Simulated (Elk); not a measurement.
**Calculation log, GaP (F-43m) (TDDFT spectrum)**

Level of theory: TB-mBJ, all-electron APW+lo in Elk 11.2.3 with local patches, scalar-relativistic.

The folder already holds the converged ground state and the states on this k mesh.

The species files are Elk's own with the sphere radii set to Ga 2.14, P 1.96 bohr, and with local orbitals added for empty shells (P d).

Launched as:

```sh
OMP_NUM_THREADS=1 elk
```

Input file:

```
tasks
  320

xctype
  100 208 12

rgkmax
  7.5

gmaxvr
  14.0

lmaxapw
  9

lmaxo
  7

lmaxi
  2

nrmtscf
  1.5

lradstp
  4

nempty
  17

epspot
  0.6

epsengy
  1e-07

maxscl
  120

swidth
  0.005

mixtype
  1

beta0
  0.15

lorbcnd
  .true.

nxlo
  3

emaxrf
  1.502

fxctype
  200

gmaxrf
  2.5

sppath
  './'

avec
  0.00000000000 5.14997612114 5.14997612114
  5.14997612114 0.00000000000 5.14997612114
  5.14997612114 5.14997612114 0.00000000000

atoms
  2
  'Ga.in'
  1
  0.000000000000 0.000000000000 0.000000000000   0.000 0.000 0.000
  'P.in'
  1
  0.750000000000 0.750000000000 0.750000000000   0.000 0.000 0.000

ngridk
  10 10 10

wplot
  150 100 0
  0.007350 1.109830

fxclrc
  0.2 0.0
```

Output (shortened where marked):

```
| Elk code version 11.2.3 started |

| Current task : 320 |

Info(tddftlr):
 Dielectric tensor written to EPSILON_TDDFT_ij.OUT
 Inverse written to EPSINV_TDDFT_ij.OUT
 Macroscopic part written to EPSM_TDDFT_ij.OUT
 for components
  i = 1, j = 1

 Faraday angle parameters Δδ and Δβ written to FARADAY.OUT
 MOKE Kerr angle written to KERR_TDDFT.OUT
 Magnetic linear dichroism (MLD) spectrum written to MLD.OUT

 Note that the q-vector is zero and therefore the head of the
 tensor is a 3 × 3 matrix and the wings are 3 × ngrf matrices

| Elk code stopped |
```

The tasks finished; they iterate nothing.

### Optical constants by TDDFT

Macroscopic optical response of an insulating crystal by linear-response TDDFT with local fields, Lorentzian lines; Cartesian axes as in the input; normal incidence from vacuum, light polarised along x.

```json
{
 "Line width": "0.1361 eV",
 "Further gaussian width": "0.3 eV"
}
```

```
photon energy (eV)  refractive index  extinction  reflectivity  loss function  absorption (×10⁵ cm⁻¹)
               0.8             2.868       0.013        0.2333         0.0011                    0.01
               1.4             2.945       0.024        0.2432         0.0019                   0.035
                 2             3.093       0.046        0.2616         0.0031                   0.093
               2.6             3.374       0.115         0.295          0.006                   0.302
               3.2             3.825       0.482        0.3493         0.0167                   1.563
               3.8              3.92       1.194        0.3883         0.0332                   4.599
               4.4              3.84       1.971        0.4375         0.0436                   8.788
                 5              3.05       2.804        0.4972         0.0581                   14.21
               5.6             2.249       2.525        0.4687         0.0869                   14.33
               6.2             1.851       2.745        0.5273         0.0846                   17.25
               6.8             1.158       2.424        0.5603         0.1078                   16.71
               7.4              0.99       2.048        0.5144         0.1515                   15.36
                 8             0.923       1.805        0.4692         0.1972                   14.64
               8.6              0.86       1.685        0.4537         0.2264                   14.69
               9.2             0.736       1.634         0.482         0.2331                   15.24
               9.8             0.595       1.395        0.4699         0.3139                   13.86
              10.4             0.669         1.3        0.4022         0.3806                   13.71
                11             0.531       1.272         0.464         0.3739                   14.19
              11.6             0.497       1.143        0.4393         0.4709                   13.44
              12.2             0.406       1.022        0.4623         0.5677                   12.64
              12.8             0.429       0.902        0.3985         0.7788                    11.7
              13.4             0.405       0.814        0.3857          0.965                   11.05
                14             0.427       0.739        0.3389           1.19                   10.48
              14.6             0.362         0.7        0.3823          1.314                   10.36
              15.2             0.334       0.538        0.3546          2.239                   8.282
              15.8             0.405       0.421        0.2473          2.928                   6.747
              16.4             0.468       0.381        0.1864          2.688                   6.341
                17              0.49       0.342        0.1614          2.631                   5.886
              17.6             0.538       0.282          0.12          2.232                   5.027
              18.2             0.586       0.283         0.097          1.851                   5.219
              18.8             0.581       0.274        0.0972          1.868                   5.212
              19.4             0.607       0.238        0.0798          1.596                   4.672
                20              0.61       0.225        0.0766          1.534                   4.561
              20.6              0.62       0.187        0.0675          1.319                   3.905
              21.2             0.648       0.158        0.0541          1.031                   3.386
              21.8              0.67       0.138        0.0456         0.8436                   3.044
              22.4               0.7       0.126        0.0363         0.6885                   2.862
                23              0.71        0.12        0.0334         0.6306                   2.787
              23.6             0.734       0.101        0.0268         0.4928                   2.425
              24.2             0.751       0.103        0.0236         0.4702                   2.534
              24.8             0.761       0.099        0.0215         0.4362                   2.499
              25.4             0.766       0.089          0.02         0.3838                   2.285
                26             0.784       0.076        0.0165          0.311                   2.012
              26.6             0.798       0.079        0.0145         0.3034                   2.122
              27.2             0.809       0.074        0.0129         0.2759                   2.045
              27.8             0.815       0.074         0.012         0.2678                   2.078
              28.4             0.821       0.071        0.0112         0.2534                    2.05
                29             0.829       0.063        0.0099         0.2177                   1.841
              29.6              0.84       0.063        0.0088         0.2101                   1.886
```

### Dielectric function by TDDFT

* Line width: 0.1361 eV
* Further gaussian width: 0.3 eV

```csv
photon energy (eV),dielectric real xx,dielectric imag xx
0.8,8.227,0.073
1.4,8.675,0.144
2,9.565,0.283
2.6,11.37,0.774
3.2,14.4,3.686
3.8,13.94,9.362
4.4,10.86,15.13
5,1.438,17.1
5.6,-1.319,11.36
6.2,-4.109,10.16
6.8,-4.536,5.613
7.4,-3.214,4.054
8,-2.407,3.334
8.6,-2.098,2.898
9.2,-2.129,2.406
9.8,-1.592,1.66
10.4,-1.243,1.739
11,-1.337,1.352
11.6,-1.059,1.137
12.2,-0.879,0.83
12.8,-0.628,0.774
13.4,-0.499,0.659
14,-0.364,0.63
14.6,-0.359,0.507
15.2,-0.178,0.359
15.8,-0.014,0.341
16.4,0.073,0.357
17,0.123,0.335
17.6,0.21,0.303
18.2,0.263,0.331
18.8,0.263,0.318
19.4,0.312,0.289
20,0.322,0.275
20.6,0.349,0.232
21.2,0.396,0.204
21.8,0.43,0.185
22.4,0.475,0.177
23,0.49,0.17
23.6,0.529,0.149
24.2,0.553,0.155
24.8,0.569,0.151
25.4,0.58,0.136
26,0.609,0.12
26.6,0.631,0.126
27.2,0.648,0.12
27.8,0.659,0.12
28.4,0.669,0.117
29,0.683,0.104
29.6,0.701,0.106
```

**Optical peaks by TDDFT**

Highest local maxima between 0.6 eV and the top less 1.5 eV.

```
Window top                            : 30 eV
Line width                            : 0.1361 eV
Further gaussian width                : 0.3 eV
Highest loss peak energy x            : 15.82 eV
Highest loss peak height x            : 2.928
Highest eps2 peak energy x            : 4.808 eV
Highest eps2 peak height x            : 17.87
Refractive index at 1 eV, x-polarised : 2.888
```

Keep in mind: filled d bands lie too high at this level, so their transitions start too early; this read-out of Elk was held against a second program or published values on a few crystals only; TB-mBJ has no energy functional, levels alone carry meaning; local fields cut at few waves; alpha typed freely, not fitted to the dielectric constant; spectra summed at the mesh points alone.

Cost: 11 min on 1 thread of Intel(R) Xeon(R) 6975P-C (Granite Rapids), on a shared host, peak memory 0.06 GiB.
